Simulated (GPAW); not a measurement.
# GeS (Pnma) in GPAW: notebook

Aim: see how the results for GeS move with the level of theory and the settings. Levels: vdW-DF-cx, LDA, optPBE-vdW, GLLB-SC. Tasks: equation of state, band structure.

All numbers are computed with GPAW 26.7.0; they aren't measurements. Logs are shortened: lines on timing, memory, paths and dates and some standing lists are left out, and cuts for length are marked. The log counts tension as positive stress, the text compression.

## Step 1: Starting point

The structure is orthorhombic, space group Pnma (No. 62). Conventional cell: a = 10.481 Å, b = 3.646 Å, c = 4.299 Å, α = 90.00°, β = 90.00°, γ = 90.00°. Ge (site symmetry m) is surrounded by 3 S at 2.44 to 2.45 Å. S (site symmetry m) is surrounded by 3 Ge at 2.44 to 2.45 Å.

## Step 2: Equation of state, vdW-DF-cx

File run.py:

```python
from ase.eos import EquationOfState
from ase.io import Trajectory, read
from ase.units import GPa
from gpaw import GPAW, PW

atoms = read('POSCAR')

traj = Trajectory('eos.traj', 'w')
volumes, energies = [], []
for x in [0.94, 0.96, 0.98, 1.0, 1.02, 1.04, 1.06]:
    a = atoms.copy()
    a.set_cell(atoms.cell * x**(1 / 3), scale_atoms=True)
    calc = GPAW(mode=PW(600),
                xc={'name': 'vdW-DF-cx', 'backend': 'libvdwxc'},
                kpts={'size': (2, 5, 4), 'gamma': True},
                occupations={'name': 'fermi-dirac', 'width': 0.05},
                nbands=37,
                convergence={'density': 1e-05, 'energy': 1e-05},
                maxiter=150,
                txt=f'eos-{x:.2f}.txt')
    a.calc = calc
    energies.append(a.get_potential_energy(force_consistent=True))
    volumes.append(a.get_volume())
    calc.write(f'eos-{x:.2f}.gpw')
    traj.write(a)
    print(f'{x:.2f} {volumes[-1]:10.4f} A^3 {energies[-1]:14.6f} eV', flush=True)

v0, e0, B = EquationOfState(volumes, energies, eos='birchmurnaghan').fit()
print(f'V0 = {v0:.4f} A^3, E0 = {e0:.6f} eV, B0 = {B / GPa:.2f} GPa')
```

File POSCAR:

```
GeS
1.0
   10.4810000000      0.0000000000      0.0000000000
    0.0000000000      3.6460000000      0.0000000000
    0.0000000000      0.0000000000      4.2990000000
Ge S
4 4
Direct
    0.8779000000      0.7500000000      0.8723000000
    0.6221000000      0.2500000000      0.3723000000
    0.3779000000      0.7500000000      0.6277000000
    0.1221000000      0.2500000000      0.1277000000
    0.1505000000      0.7500000000      0.4977000000
    0.3495000000      0.2500000000      0.9977000000
    0.6505000000      0.7500000000      0.0023000000
    0.8495000000      0.2500000000      0.5023000000
```

Potentials or basis: GPAW PAW data sets (gpaw-data 1.2.1), pw.

The run is started by

```console
$ OMP_NUM_THREADS=1 python run.py
```

The log of the run:

```text
__  _  _
 | _ |_)|_||  |
 |__||  | ||/\| - 26.7.0

Input parameters:
  mode=PW(ecut=600.0),
  convergence={'density': 1e-05, 'energy': 1e-05},
  kpts=MonkhorstPack(size=(2, 5, 4), gamma=True),
  maxiter=150,
  nbands=37,
  occupations=Occupations(name='fermi-dirac', width=0.05),
  xc=XC(name='vdW-DF-cx', backend='libvdwxc')

Diagonalizing LCAO Hamiltonian
Converting LCAO to pw mode
   .------------------------.
  /|                    Ge  |
 * |      S Ge              |
 | |  S                     |
 | |                   S    |
 | .-------------GeS--------.
 |/  Ge                    /
 *------------------------*

Atoms  # Å, Bohr magnetons
|   | symbol |        x |        y |        z |    initial magnetic moments |
|---|--------|----------|----------|----------|-----------------------------|
| 0 |     Ge | 9.013436 | 2.678678 | 3.673465 | ( 0.0000,  0.0000,  0.0000) |
| 1 |     Ge | 6.387127 | 0.892893 | 1.567845 | ( 0.0000,  0.0000,  0.0000) |
| 2 |     Ge | 3.879915 | 2.678678 | 2.643396 | ( 0.0000,  0.0000,  0.0000) |
| 3 |     Ge | 1.253606 | 0.892893 | 0.537775 | ( 0.0000,  0.0000,  0.0000) |
| 4 |      S | 1.545190 | 2.678678 | 2.095934 | ( 0.0000,  0.0000,  0.0000) |
| 5 |      S | 3.588331 | 0.892893 | 4.201555 | ( 0.0000,  0.0000,  0.0000) |
| 6 |      S | 6.678711 | 2.678678 | 0.009686 | ( 0.0000,  0.0000,  0.0000) |
| 7 |      S | 8.721852 | 0.892893 | 2.115306 | ( 0.0000,  0.0000,  0.0000) |

Unit cell  # Å
| periodic |         x |        y |        z |   lengths |    angles |
|----------|-----------|----------|----------|-----------|-----------|
|      yes | 10.267042 | 0.000000 | 0.000000 | 10.267042 | 90.000000 |
|      yes |  0.000000 | 3.571571 | 0.000000 |  3.571571 | 90.000000 |
|      yes |  0.000000 | 0.000000 | 4.211241 |  4.211241 | 90.000000 |

Number of symmetries: 2
Symmetry operations  # r_c * U_cc + t_c -> r_c
|   | kind |            matrix            |
|---|------|------------------------------|
| 0 |  E   |  1, 0, 0,  0, 1, 0,  0, 0, 1 |
| 1 |  i   | -1, 0, 0,  0,-1, 0,  0, 0,-1 |

BZ-sampling:
  Number of BZ points: 40
  Number of IBZ points: 22

  Monkhorst-Pack size: [2, 5, 4]
  Monkhorst-Pack shift: [0.25, 0.0, 0.125]

K-points  # in reciprocal-cell coordinates
|     |                                coordinates |     weight |
|-----|--------------------------------------------|------------|
|   0 | (  0.00000000,   0.00000000,   0.00000000) | 0.02500000 |
|   1 | (  0.00000000,   0.00000000,   0.25000000) | 0.05000000 |
|   2 | (  0.00000000,   0.00000000,   0.50000000) | 0.02500000 |
|   3 | (  0.00000000,   0.20000000,  -0.25000000) | 0.05000000 |
|   4 | (  0.00000000,   0.20000000,   0.00000000) | 0.05000000 |
|   5 | (  0.00000000,   0.20000000,   0.25000000) | 0.05000000 |
|   6 | (  0.00000000,   0.20000000,   0.50000000) | 0.05000000 |
|   7 | (  0.00000000,   0.40000000,  -0.25000000) | 0.05000000 |
|   8 | (  0.00000000,   0.40000000,   0.00000000) | 0.05000000 |
|   9 | (  0.00000000,   0.40000000,   0.25000000) | 0.05000000 |
| ... |                                            |            |
|  21 | (  0.50000000,   0.40000000,   0.50000000) | 0.05000000 |

Plane wave coefficients: 5178
Cutoff: 600.0 eV

Spin-components: 1 (collinear spins)
Bands:           37
Projectors:      40
Spin-degeneracy: 2
Datatype:        complex128

Parallelization:
  kpt:    1
  domain: 1
  band:   1

Density:
  Valence electrons: 40.0
  Components: 1
  Grid points: [60 21 24]
  Charge: 0.0  # |e|

Potential:
  Grid points: [60 21 24]

species:
  Ge:
    name:    Germanium
    Z:       32.0
    valence: 4
    core:    28
    charge:  0.0  # [|e|]
    compensation charges:
      type: gauss
      rc: 0.32  # [Å]
      lmax: 2
    cutoffs:
      filter: 1.77  # [Å]
      core: 3.42  # [Å]
    projectors
    | kind |    occ | energy [eV] | rcut [Å] |
    |------|--------|-------------|----------|
    |   4s |  2.000 |     -11.726 |    1.005 |
    |   4p |  2.000 |      -3.896 |    1.005 |
    |    s |        |      15.485 |    1.005 |
    |    p |        |      23.315 |    1.005 |
    |    d |        |       0.000 |    1.005 |

    Using partial waves for Ge as LCAO basis

  S:
    name:    Sulfur
    Z:       16.0
    valence: 6
    core:    10
    charge:  0.0  # [|e|]
    compensation charges:
      type: gauss
      rc: 0.24  # [Å]
      lmax: 2
    cutoffs:
      filter: 1.77  # [Å]
      core: 1.66  # [Å]
    projectors
    | kind |    occ | energy [eV] | rcut [Å] |
    |------|--------|-------------|----------|
    |   3s |  2.000 |     -17.254 |    0.974 |
    |   3p |  4.000 |      -7.008 |    0.979 |
    |    s |        |       9.957 |    0.974 |
    |    p |        |      20.203 |    0.979 |
    |    d |        |       0.000 |    0.900 |

    Using partial waves for S as LCAO basis

Reference energy: -271821.031000  # eV

eigensolver:
  PPCG
  Converge bands: occupied
  niter=2

density mixing:
  MSR1-Mixer
  Pratt-step length: 0.05
  Maximum mixing coefficient: 0.75
  Old densities: 10
  SVD Regularization: 0.005
  Good broyden scale: 1.0
  Trust region scale: 1.0
  Backstep threshold: 4.0
  History deletion threshold: 6.0
  Fourier metric: weight=20.0, sigma=0.015

occupation numbers:
  Fermi-Dirac:
    width: 0.0500  # eV

poisson solver:
  ecut: 4800.0  # eV

xc functional:
  name: vdW-DF-cx with libvdwxc
  Mode: serial
  Semilocal: GGA_X_LV_RPW86+LDA_C_PW with 2 nearest neighbor stencil
  Local blocksize: 120 x 42 x 48
  PAW datasets: PBE

convergence criteria:
- Maximum integral of absolute [dens]ity change: 1e-05 electrons / valence electron
- Maximum [total energy] change in last 3 cyles: 1e-05 eV / valence electron
- Maximum integral of absolute [eigenst]ate change: 4e-08 eV^2 / valence electron
maximum number of iterations: 150

SCF iterations
|iter     | |      energy | eigst |  dens |
|---------|-|-------------|-------|-------|
|iter:   1| |  100.068464 | +0.23 |       |
|iter:   2| |  100.010387 | -1.74 | -1.03 |
|iter:   3| |  100.389368 | -1.99 | -1.08 |
|iter:   4| |  100.433407 | -2.58 | -1.52 |
|iter:   5| |  100.428734 | -3.34 | -1.99 |
|iter:   6| |  100.439299 | -3.75 | -2.18 |
|iter:   7| |  100.440513 | -4.65 | -2.52 |
|iter:   8| |  100.440480 | -6.01 | -3.13 |
|iter:   9| |  100.440477c| -7.33 | -3.76 |
|iter:  10| |  100.440477c| -8.28c| -4.33 |
|iter:  11| |  100.440477c| -8.82c| -5.14c|

Converged in 11 steps
Energy contributions relative to reference atoms: (reference = -271821.031000)

Energy contributions:
  Kinetic:          68.268669
  Coulomb:         -63.732324
  Zero:              0.052419
  External:          0.000000
  Xc:               95.851717
  Entropy:          -0.000006
  Spinorbit:         0.000000
  ----------------------------
  Free energy:     100.440474
  Extrapolated:    100.440477

dipole moment: (0.001278, 0.000445, 0.000524)  # |e|*Ang

Fermi level: 7.051
Eigenvalues  # (at kpt = [0.000, 0.000, 0.000])
| band index |      eig [eV] | occ [0-2] |
|------------|---------------|-----------|
|          0 |        -8.649 |     2.000 |
|        ... |               |           |
|         12 |         2.685 |     2.000 |
|         13 |         3.094 |     2.000 |
|         14 |         4.076 |     2.000 |
|         15 |         4.219 |     2.000 |
|         16 |         4.679 |     2.000 |
|         17 |         5.567 |     2.000 |
[... 8 lines left out ...]
|         26 |        10.555 |     0.000 |
|         27 |        11.330 |     0.000 |
|        ... |               |           |
|         36 |        14.779 |     0.000 |

Gap: 0.943 eV
Transition (v -> c):
  (s=0, k=0, n=19, [0.00, 0.00, 0.00]) -> (s=0, k=0, n=20, [0.00, 0.00, 0.00])
No difference between direct/indirect transitions
# Writing to eos-0.94.gpw (mode='')
```

Wall time 6.5 min (1 thread of INTEL XEON PLATINUM 8581C at 2.10GHz (Emerald Rapids), shared host); peak memory 0.74 GiB.

Results:

| Property | Result |
| --- | --- |
| Equilibrium volume | 20.63 Å³/atom |
| Bulk modulus at fixed shape and positions | 66 GPa |
| Pressure derivative of the bulk modulus | 4.0 |

Energy against volume, from the lowest point:
```
volume (Å³/atom)  energy (meV/atom)
          19.303              19.70
          19.714               9.05
          20.124               2.60
          20.535               0.00
          20.946               0.87
          21.357               4.88
          21.767              11.69
```

Caveat: the k mesh is coarse (spacing up to 0.37 Å⁻¹), so the values aren't converged; the cell was scaled at fixed shape and fractional positions, which overstates the stiffness of a crystal with free parameters, most of all of layers and chains; the PAW data sets were made with another functional, which shifts forces and pressure a little.

## Step 3: Equation of state, LDA

Changes to run.py since step 2:

```diff
@@ -1,7 +1,17 @@
 from ase.eos import EquationOfState
-from ase.io import Trajectory, read
+from ase.io import Trajectory
+from ase.spacegroup import crystal
 from ase.units import GPa
-from gpaw import GPAW, PW
+from gpaw import GPAW, PW, setup_paths
 
-atoms = read('POSCAR')
+setup_paths.insert(0, '.')
+
+# Ge 4c
+# S 4c
+atoms = crystal(['Ge', 'S'],
+                basis=[[0.8779, 0.75, 0.8723],
+                       [0.1505, 0.75, 0.4977]],
+                spacegroup=62, setting=1,  # Pnma
+                cellpar=[10.481, 3.646, 4.299, 90.0, 90.0, 90.0],
+                primitive_cell=True)
 
@@ -13,3 +23,3 @@
     calc = GPAW(mode=PW(600),
-                xc={'name': 'vdW-DF-cx', 'backend': 'libvdwxc'},
+                xc='LDA',
                 kpts={'size': (2, 5, 4), 'gamma': True},
@@ -23,5 +33,6 @@
     volumes.append(a.get_volume())
+    p = -a.get_stress()[:3].mean() / GPa
     calc.write(f'eos-{x:.2f}.gpw')
     traj.write(a)
-    print(f'{x:.2f} {volumes[-1]:10.4f} A^3 {energies[-1]:14.6f} eV', flush=True)
+    print(f'{x:.2f} {volumes[-1]:10.4f} A^3 {energies[-1]:14.6f} eV {p:9.3f} GPa', flush=True)
```

Potentials or basis: PAW data sets generated in the run's folder for this functional, pw.

The run is started by

```console
$ gpaw-setup -f LDA Ge S
$ OMP_NUM_THREADS=1 python run.py
```

Run time: 6 min. Hardware: 1 thread of INTEL XEON PLATINUM 8581C at 2.10GHz (Emerald Rapids), shared host; peak memory 0.62 GiB.

Results (log left out):

```yaml
Equilibrium_volume: 19.77 Å³/atom
Bulk_modulus_at_fixed_shape_and_positions: 73 GPa
Pressure_derivative_of_the_bulk_modulus: 4.2
```

Energy against volume, from the lowest point:
| volume (Å³/atom) | energy (meV/atom) |
| --- | --- |
| 19.303 | 2.52 |
| 19.714 | 0.00 |
| 20.124 | 1.41 |
| 20.535 | 6.33 |
| 20.946 | 14.43 |
| 21.357 | 25.39 |
| 21.767 | 38.89 |

Caveat: the k mesh is coarse (spacing up to 0.37 Å⁻¹), so the values aren't converged; the cell was scaled at fixed shape and fractional positions, which overstates the stiffness of a crystal with free parameters, most of all of layers and chains.

## Step 4: Equation of state, optPBE-vdW

File run.py:

```python
from ase.eos import EquationOfState
from ase.io import Trajectory, read
from ase.units import GPa
from gpaw import GPAW, PW

atoms = read('POSCAR')

traj = Trajectory('eos.traj', 'w')
volumes, energies = [], []
for x in [0.94, 0.96, 0.98, 1.0, 1.02, 1.04, 1.06]:
    a = atoms.copy()
    a.set_cell(atoms.cell * x**(1 / 3), scale_atoms=True)
    calc = GPAW(mode=PW(600),
                xc={'name': 'optPBE-vdW', 'backend': 'libvdwxc'},
                kpts={'size': (2, 5, 4), 'gamma': True},
                occupations={'name': 'fermi-dirac', 'width': 0.05},
                nbands=37,
                convergence={'density': 1e-05, 'energy': 1e-05},
                maxiter=150,
                txt=f'eos-{x:.2f}.txt')
    a.calc = calc
    energies.append(a.get_potential_energy(force_consistent=True))
    volumes.append(a.get_volume())
    calc.write(f'eos-{x:.2f}.gpw')
    traj.write(a)
    print(f'{x:.2f} {volumes[-1]:10.4f} A^3 {energies[-1]:14.6f} eV', flush=True)

v0, e0, B = EquationOfState(volumes, energies, eos='birchmurnaghan').fit()
print(f'V0 = {v0:.4f} A^3, E0 = {e0:.6f} eV, B0 = {B / GPa:.2f} GPa')
```

POSCAR is that of step 2.

Potentials or basis: GPAW PAW data sets (gpaw-data 1.2.1), pw.

The run is started by

```console
$ OMP_NUM_THREADS=1 python run.py
```

It took 6.2 min on 1 thread of INTEL XEON PLATINUM 8581C at 2.10GHz (Emerald Rapids), shared host; peak memory 0.74 GiB.

Results (log left out):

* Equilibrium volume: 21.88 Å³/atom (rough: see the caveat)
* Bulk modulus at fixed shape and positions: 58 GPa (rough)

Energy against volume, from the lowest point:
| volume (Å³/atom) | energy (meV/atom) |
| --- | --- |
| 19.303 | 67.58 |
| 19.714 | 46.10 |
| 20.124 | 29.20 |
| 20.535 | 16.51 |
| 20.946 | 7.66 |
| 21.357 | 2.27 |
| 21.767 | 0.00 |

Caveat: the k mesh is coarse (spacing up to 0.37 Å⁻¹), so the values aren't converged; the minimum lies near or beyond the end of the volumes run; the cell was scaled at fixed shape and fractional positions, which overstates the stiffness of a crystal with free parameters, most of all of layers and chains; the PAW data sets were made with another functional, which shifts forces and pressure a little.

(Continued in part 2 of 2.)
